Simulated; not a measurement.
**One run on MnRh (P4/mmm): Mn2 tilted by 45° from z and held**

These are results of DFT, PBE, PAW with the program's default frozen-core files, scalar-relativistic, not measurements.

Command: `dft run input.yaml --threads 2 --pin off --max-ram 6144MiB --backend cpu --events-out ev --progress --plain --runs-dir out`

```yaml
crystal:
  lattice:
    - [2.7789296501, -2.7789296501, 0.0]
    - [2.7789296501, 2.7789296501, 0.0]
    - [2.7789296501, 0.0, 3.56]
  atoms:
    - { symbol: Mn, position: [0.0, 0.0, 0.0], spin: 3.2, spin_axis: [0.0, 0.0, 1.0] }
    - { symbol: Mn, position: [0.5, 0.5, 0.0], spin: 3.2, spin_axis: [0.70710678, 0.0, 0.70710678] }
    - { symbol: Rh, position: [0.75, 0.25, 0.5] }
    - { symbol: Rh, position: [0.25, 0.75, 0.5] }
magnetization:
  noncollinear: true
  spin_locking: { lock_directions: true }
kpoints:
  mp_grid: { grid: [9, 9, 9] }
scf:
  occupations: { method: fermi_dirac, width: 0.05 }
  max_iter: 150
  lower_state_search: "off"
hamiltonian:
  xc: pbe
  pseudopotentials: { kind: paw }
output:
  eigenvalues: false
```

Output:

```
settings of this run that can trade accuracy for cost: output.eigenvalues: false. Do not mix this run's numbers with those of runs without the same settings; the input reference describes each key
Engine: dft
Pseudopotentials: kind: paw
Pseudopotential: Mn, paw, valence charge 15, recommended cutoff 420 eV (normal), Mn.paw
Pseudopotential: Rh, paw, valence charge 17, recommended cutoff 420 eV (normal), Rh.paw
Functional definition: PBE
  parameter kappa = 0.804
  parameter beta = 0.06672455060314922
  exchange = pbe_x(kappa = kappa, mu = beta*pi^2/3)
  correlation = pbe_c(beta = beta)
Crystal: 4 atoms, lattice volume = 54.984 Å³
Basis set: ecut = 420 eV, 1079 PW (Γ)
Bands: 78, of which v1, the nominal top of the filled ones, is band 64 counted from 1 (63 counted from 0)
Symmetry: 32 space group operations + 32 with time reversal
Moments: of one size on atoms that these operations exchange, one fixing the others by the rotation that the starting moments gave each, and all in one plane where the starting moments lie in one or along one axis (crystal.symmetry.detect: false holds none)
k-points: 75 of 729
Non-local potential: Mn, projectors of the file, l = 0: 3, l = 1: 2, l = 2: 3, l = 3: 1
Non-local potential: Rh, projectors of the file, l = 0: 3, l = 1: 2, l = 2: 2, l = 3: 1
PAW form: soft (Blöchl's): semilocal exchange-correlation on the pseudo side does not see the compensation charge
PAW one-centre angular grid: Mn, 590 points (default); XC on 64 Gauss nodes
PAW one-centre angular grid: Rh, 590 points (default); XC on 64 Gauss nodes
Initial density: superposition of atomic densities (chi_scale 0.1, normalization cell)
Starting moments: Σ|m| = 6.4 μB on 2 of 4 sites
Initial wavefunctions: pseudopotential atomic-orbital guess
Functional: x = pbe(κ = 0.804, μ = 0.2195149727645171), c = pbe(β = 0.06672455060314922)
SCF iter   1: F=-20565.585994 eV  HF=-20606.763640 eV  |F-HF|=4.12e1  |Δ(HF+E_count)|=         —  Δρ=2.32e-1  dr2=4.53e1  dr2_m=1.02e0  ethr=3.10e-3  |M|=4.21e0 ∫|m|=5.06e0 μB  |m|>n=0.0e0 m-floor=0.0e0 τ_xc=2.5e-2 mc-row=0.0e0  β_m=0.30  ⟨swp⟩=4.2  Hψ=16663  notcnv=0
preconditioner: auto → Kerker (q_TF=auto, 2.798 Å⁻¹)  [metal: Δε(μ)=0.005 eV  Ē_g=4.306 eV  σ=0.050 eV  W_gap=0.02  n_scr=14 (ndim 8)  ℏωp=28.3 eV  f_vac=0.000  D(μ)=5.79/eV (n_scr^D=68)]
[...]
Constraint outer step 1 at iter 13: max|Δm| = 3.12e-2 μB  λ_eff = 1.000 eV/μB²  [c0 t0: gradient δμ = -6.250e-2 eV/μB]
[...]
  site 2: m = (+0.0223, -0.0000, +0.0539) μB, |m| = 0.0584 μB  (R = 1.09 Å)
  site 3: m = (+0.0223, +0.0000, +0.0539) μB, |m| = 0.0584 μB  (R = 1.09 Å)
--- Magnetisation constraints (ε_frz = 1.0e-4 eV) ---
  site  kind           target                            achieved (μB)             |Δ|max (μB)  g (eV/μB)                     λ_eff  esc  ok   flags
  0     per_site_axis  ê (+0.000, +0.000, +1.000) ≥0.00  (+0.000, +0.000, +3.149)  3.52e-4      (-6.2e-2, -1.3e-57, +0.0e0)   1.000  0    yes
  1     per_site_axis  ê (+0.707, +0.000, +0.707) ≥0.00  (+2.227, +0.000, +2.227)  2.49e-4      (+4.4e-2, +1.3e-57, -4.4e-2)  1.000  0    yes
Free energy (F): -20603.820364 eV
Harris-Foulkes:  -20603.820364 eV  (|F-HF|=2.10e-9)
Internal energy: -20603.780853 eV  (E = F + TS)
E sigma→0 (E₀):  -20603.800609 eV
Entropy (-TS):   -0.039510 eV (-9.878 meV/atom)
Fermi energy:    18.935035 eV
--- Per-component energies (eV) ---
  E_band       = -634.798588
  E_kinetic    = 1750.418207
  E_local      = -6803.575886  (includes V_loc(G=0)·N_el)
  E_nonlocal   = 1197.952505
  E_hartree    = 2604.632432
  E_xc         = -670.090049
  E_vxc        = -846.673522  (∫ρ·V_xc dr)
  E_paw        = -9776.164036  (= ΣΔE_a)
  E_vpaw       = -1142.187302  (= ΣTr[D̂ρ^β])
  E_aug_tail   = 0.001707  (compensation charges beyond the density's cutoff)
  E_constr_dc  = -0.000044  (∫m·b dr)
  E_ewald      = -8906.955733
  E_smearing   = -0.039510  (= −TS)
  E_closure    = 0.000000  (closes the sum)
  E_penalty    = -0.000044  (constraint; not in F)
  Σ components = -20603.820364   (vs F -20603.820364, Δ=0.00e0)
settings of this run that can trade accuracy for cost: output.eigenvalues: false. Do not mix this run's numbers with those of runs without the same settings; the input reference describes each key
```

Site moments (μB): Mn1 (0.00, 0.00, 3.15); Mn2 (2.23, 0.00, 2.23); Rh3 (0.02, 0.00, 0.05); Rh4 (0.02, 0.00, 0.05). Cell moment 6.07 μB.

The runs typed with the search for lower states off end where their start leads. These are results for the start and cell typed. The real compound can order otherwise, in a larger cell, or not at all, since semilocal functionals at zero temperature often overstate magnetism.

It took 73 s on 2 threads of Arm Neoverse V2, on a shared host, peak memory 0.76 GiB.
